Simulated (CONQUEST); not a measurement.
Crystal: C.

```xyz
4
Lattice="2.5221 0.0000 0.0000 0.0000 2.5221 0.0000 0.0000 0.0000 3.5667" Properties=species:S:1:pos:R:3 pbc="T T T"
C     0.0000    1.2610    0.8917
C     1.2610    0.0000    2.6751
C     0.0000    0.0000    1.7834
C     1.2610    1.2610    0.0000
```

This isn't the form of C at room conditions, which is graphite.

Base run:

| Property | Result |
| --- | --- |
| Program | CONQUEST 1.3 |
| Functional | PBE |
| Potentials or basis | PseudoDojo NC PBE, DZ, grid cutoff 120 Ha |
| k mesh | 8 × 8 × 6 |
| Occupations | fermi-dirac, width 0.05 eV |
| Spin | no spin polarisation |

Its results: band gap on the k mesh 5.23 eV; pressure 13.5 GPa.

Question: The run is repeated on the same cell with these changes: potentials or basis from PseudoDojo NC PBE, DZ, grid cutoff 120 Ha to PseudoDojo NC PBE, SZP, grid cutoff 120 Ha. What comes out?

Answer: Band gap on the k mesh 4.54 eV; pressure 18.5 GPa.

Caveats: the atomic basis is small; the basis of atomic orbitals isn't converged, which shifts pressures, moduli and gaps; the run breaks the cell's symmetry a little; so large a pressure means that the cell lies far from this level's equilibrium, or that cutoff or potentials fall short (some runs).

A k mesh can miss the band edges.

Two timed runs behind this (PBE single point) took 22 s of wall time each, on one thread of AMD EPYC 9R45 (Zen 5). Launch command: `Conquest`. The hosts were shared with other jobs.
